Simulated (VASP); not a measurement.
ZrO2: single point with PBE+D3(BJ)

ZrO2:

```
Zr O
1.0
     5.28577    0.00000    0.00000
     0.00000    5.06973    0.00000
     0.00000    0.00000    5.09480
Zr O
4 8
Direct
  0.96891 0.73318 0.75247
  0.03109 0.26682 0.25247
  0.46891 0.26682 0.75247
  0.53109 0.73318 0.25247
  0.63272 0.93061 0.89122
  0.36728 0.06939 0.39122
  0.13272 0.06939 0.89122
  0.86728 0.93061 0.39122
  0.76923 0.46199 0.00032
  0.23077 0.53801 0.50032
  0.26923 0.53801 0.00032
  0.73077 0.46199 0.50032
```

Measurements of this composition are mostly on another form, of space group No. 14.

The cell isn't the ideal one: relaxed again under DFT PBE+D3(BJ), scalar-relativistic, plane waves, PAW.

```json
{
 "Program": "VASP 6.6.1",
 "Task": "single point",
 "Functional": "PBE",
 "Dispersion": "D3(BJ)",
 "Potentials or basis": "VASP PAW PBE potentials, release 64 (Zr_sv, O)",
 "Cutoff": "520 eV",
 "k mesh": "4 × 6 × 6",
 "Occupations": "gaussian, width 0.02 eV",
 "Spin": "no spin polarisation"
}
```

The pressure is 0.3 GPa, the largest force is 0.015 eV/Å and the band gap on the k mesh is 3.87 eV, indirect (least direct gap 3.99 eV). The dispersion energy per atom is -0.258 eV.

Forces on the atoms (eV/Å):
```
Zr   0.005 -0.009  0.000
Zr  -0.005  0.009  0.000
Zr   0.005  0.009  0.000
Zr  -0.005 -0.009  0.000
O    0.005 -0.014  0.004
O   -0.005  0.014  0.004
O    0.005  0.014  0.004
O   -0.005 -0.014  0.004
O   -0.007 -0.006 -0.004
O    0.007  0.006 -0.004
O   -0.007  0.006 -0.004
O    0.007 -0.006 -0.004
```

Stress tensor (GPa, compression positive):
```
0.30 0.00 0.00
0.00 0.40 0.00
0.00 0.00 0.31
```

Levels at points of the mesh, in eV from the valence-band top:
```tsv
k point	band 45	band 46	band 47	band 48	band 49	band 50	band 51	band 52
(0.00, 0.00, 0.00)	-0.76	-0.25	-0.12	0.00	4.40	4.43	4.62	4.92
(0.50, 0.00, 0.00)	-0.66	-0.66	-0.41	-0.41	4.56	4.56	4.90	4.90
(0.00, 0.50, 0.00)	-0.73	-0.39	-0.18	-0.11	3.87	4.29	4.40	4.92
(0.50, 0.50, 0.00)	-0.67	-0.67	-0.46	-0.46	4.21	4.21	4.46	4.46
(0.00, 0.00, 0.50)	-0.36	-0.36	-0.26	-0.26	4.05	4.05	4.57	4.57
(0.50, 0.00, 0.50)	-0.69	-0.69	-0.69	-0.69	4.53	4.53	4.53	4.53
(0.00, 0.50, 0.50)	-0.94	-0.94	-0.37	-0.37	3.99	3.99	4.28	4.28
(0.50, 0.50, 0.50)	-0.82	-0.82	-0.82	-0.82	4.11	4.11	4.11	4.11
```

It took 9.1 min on 1 thread of Intel(R) Xeon(R) 6975P-C (Granite Rapids), on a shared host, peak memory 0.44 GiB.

A k mesh can miss the band edges.
